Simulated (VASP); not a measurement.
Runs of VASP 6.6.1 on H4C. All rows change the cell; the cell of one of them follows. Symmetry: I-42m, No. 121, tetragonal system. The conventional cell has a = 4.809 Å, b = 4.809 Å, c = 4.958 Å, α = 90.00°, β = 90.00°, γ = 90.00°. Around H (site symmetry m) lie 1 C at 1.07 Å. C (site symmetry -42m) is surrounded by 4 H at 1.07 Å. The cell comes from a database or a generator and needn't be the stable form of this composition.

```csv
cell,gap on the mesh (eV),pressure (GPa),largest force (eV/Å)
"strain -0.030 along x and y, +0.000 along z, atoms carried along",(b),3.5,1.02
"strain +0.030 along x and y, -0.030 along z, atoms carried along",7.33,(a),0.28
"strain +0.015 along x and y, -0.030 along z, atoms carried along",7.49,0.4,0.30
"strain +0.030 along x and y, -0.015 along z, atoms carried along",7.36,-1.6,0.35
```

Alike in all rows: task single point; level PBE+D3(BJ); potentials or basis VASP PAW PBE potentials, release 64 (H, C); no spin polarisation; k mesh 6 × 6 × 6; cutoff (eV) 520; smearing gaussian 0.05 eV.

Q: Fill in the values left out.

A: (a) -1.0; (b) 7.82.

Caveats: forces of over 1 eV/Å show positions far from the minimum, so gaps and moduli don't describe the material at rest (some runs).

A k mesh can miss the band edges.

Run times: 3 timed runs behind this (PBE+D3(BJ) single point; inputs of 5 atoms) took 7.5 to 8.6 s of wall time each, on one MPI rank of Intel Xeon 6975P-C (Granite Rapids). Launch command: `mpirun -np 1 vasp_std > vasp.out`. The hosts were shared with other jobs.
